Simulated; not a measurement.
# KF: a single-point run

The task is a single-point run on KF. The structure is shown as the input types it.

Program: an electronic-structure code. Level of theory: density functional or hybrid calculation with the settings of its input, plane waves (as first typed). These are calculated values, not measurements.

2 further runs of the same task are left out: 2 that didn't finish.

## 1. The system as given

The structure is cubic, space group Fm-3m (No. 225). Conventional cell: a = 5.318 Å, b = 5.318 Å, c = 5.318 Å, α = 90.00°, β = 90.00°, γ = 90.00°. K (site symmetry m-3m) has 6 F at 2.66 Å as nearest neighbours. Around F (site symmetry m-3m) lie 6 K at 2.66 Å.

Coordinates:

```cif
data_structure
_symmetry_space_group_name_H-M 'P 1'
_symmetry_Int_Tables_number 1
_cell_length_a 3.7603
_cell_length_b 3.7603
_cell_length_c 3.7603
_cell_angle_alpha 60.000
_cell_angle_beta 60.000
_cell_angle_gamma 60.000
_cell_volume 37.60
loop_
_atom_site_label
_atom_site_type_symbol
_atom_site_fract_x
_atom_site_fract_y
_atom_site_fract_z
_atom_site_occupancy
K1 K 0.00000 0.00000 0.00000 1
F1 F 0.50000 0.50000 0.50000 1
```

## 2. Running it

File input.yaml:

```yaml
crystal:
  lattice:
    - [0.0, 2.6589566634, 2.6589566634]
    - [2.6589566634, 0.0, 2.6589566634]
    - [2.6589566634, 2.6589566634, 0.0]
  atoms:
    - { symbol: K, position: [0.0, 0.0, 0.0] }
    - { symbol: F, position: [0.5, 0.5, 0.5] }
kpoints:
  mp_grid: { grid: [6, 6, 6] }
hamiltonian:
  xc: pbesol
scf:
  occupations: { method: fixed }
  n_extra_bands: 4
  mixing: { beta: 0.005 }
  max_iter: 53
output:
  forces: true
  stress: true
  eigenvalues: true
```

Run with:

```console
dft run input.yaml --threads 4 --pin off --max-ram 3686MiB --backend cpu --events-out ev --progress --plain --runs-dir out
```

Q: Will this input give a usable result? If not, why, and what should change?

The program finished normally. Convergence says nothing about whether the input makes sense.

In the input, scf.mixing.beta is 0.005. The risk: mixing too weak. Here it converged all the same; such a setting changes the road, not the converged state.

Run again and compare: delete scf.mixing.beta (the default then holds).

Of two timed runs behind this (inputs of 2 atoms), the shorter took 0.34 s of wall time and the longer 0.46 s, on 4 threads (processor not recorded). Of these: PBEsol single point, 0.34 s. The program was a development build.
